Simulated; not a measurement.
## Ca$_{2}$Si: what symmetry allows forces and stress to be

```yaml
crystal:
  lattice:
    - [0.00000, 3.58523, 3.58523]
    - [3.58523, 0.00000, 3.58523]
    - [3.58523, 3.58523, 0.00000]
  atoms:
    - { symbol: Ca, position: [0.69770, 0.80230, 0.80230] }
    - { symbol: Ca, position: [0.25000, 0.25000, 0.25000] }
    - { symbol: Si, position: [0.00000, 0.00000, 0.00000] }
```

Theory: DFT PBE, scalar-relativistic, plane waves, PAW.

Cutoff 420 eV; k points 8×8×8 on the computed 3-atom cell (Γ-centred); Gaussian smearing, width 0.05 eV; no spin polarisation.

This distorted cell has space group Imm2, with 4 operations.

Task: Without a calculation: in which directions can each atom feel a force?

Result: A force must be left unchanged by every operation that keeps its atom in place, so it lies in the space that those operations leave fixed. Atoms that the group maps onto each other feel forces of one size.
| atom | site symmetry | operations at the site | equivalent to atom | allowed force (Cartesian) |
| --- | --- | --- | --- | --- |
| Ca1 | mm2 | 4 | 1 | along (1.00, 0.00, 0.00) |
| Ca2 | mm2 | 4 | 2 | along (1.00, 0.00, 0.00) |
| Si3 | mm2 | 4 | 3 | along (1.00, 0.00, 0.00) |

That leaves 3 independent force components of 9, tied by 1 condition that the forces sum to zero, so 2 remain. A relaxation in this cell that keeps the symmetry moves the atoms in these directions alone.

Task: And the stress tensor?

Result: It must be invariant under the point group, which leaves 3 independent components: xz, xy vanish; yy = zz.

Task: Do the computed values obey this?

Result: Yes. Forces (eV/Å):
```
Ca1 -1.335  0.000  0.000
Ca2  0.701  0.000  0.000
Si3  0.635  0.000  0.000
```

Stress (GPa, compression positive, xx yy zz yz xz xy): 1.27 0.40 0.40 1.12 0.00 0.00. The program imposes the same operations on density, forces and stress, so this confirms the analysis and is no independent test of the calculation.

Time and hardware: the PBE single point behind this (3 atoms in its input) needed 25 s of wall time on one thread (processor not recorded). Command: `dft run input.yaml --threads 1 --pin off --max-ram 1331MiB --backend cpu --events-out ev --progress --plain --runs-dir out`. The program was a development build.
